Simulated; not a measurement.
The system is NbPd2.

```
CELL_PARAMETERS angstrom
-1.41761 1.97229 4.22047
1.41761 -1.97229 4.22047
1.41761 1.97229 -4.22047
ATOMIC_POSITIONS crystal
Pd 0.33342 0.33342 0.00000
Pd 0.66658 0.66658 0.00000
Nb 0.00000 0.00000 0.00000
```

The cell comes from a database or a generator and needn't be the stable form of this composition.

Base run:

| Quantity | Value |
| --- | --- |
| Program | unnamed code |
| Functional | PBEsol |
| Potentials or basis | all-electron LAPW, scalar-relativistic |
| Cutoff | 255 eV |
| Density cutoff | 1019 eV |
| Basis error allowed | 0.001 eV/atom |
| k mesh | 11 × 11 × 11 |
| Occupations | fermi-dirac, width 0.05 eV |
| Spin | no spin polarisation |

Its results: pressure -6.3 GPa; largest force 0.068 eV/Å.

**Question.** The run is repeated on the same cell with these changes: functional from PBEsol to LDA; basis error allowed from 0.001 eV/atom to 0.002 eV/atom. What comes out?

**Answer.** Pressure -11.3 GPa; largest force 0.074 eV/Å.

Not every run made on this cell is shown here.

Wall-clock times with 3 atoms in the input: LDA band structure, 52 s; PBEsol single point, 94 s. They ran on 2 threads of Arm Neoverse V2. Each time covers all that its run computed. The hosts were shared, and the program was a development build.
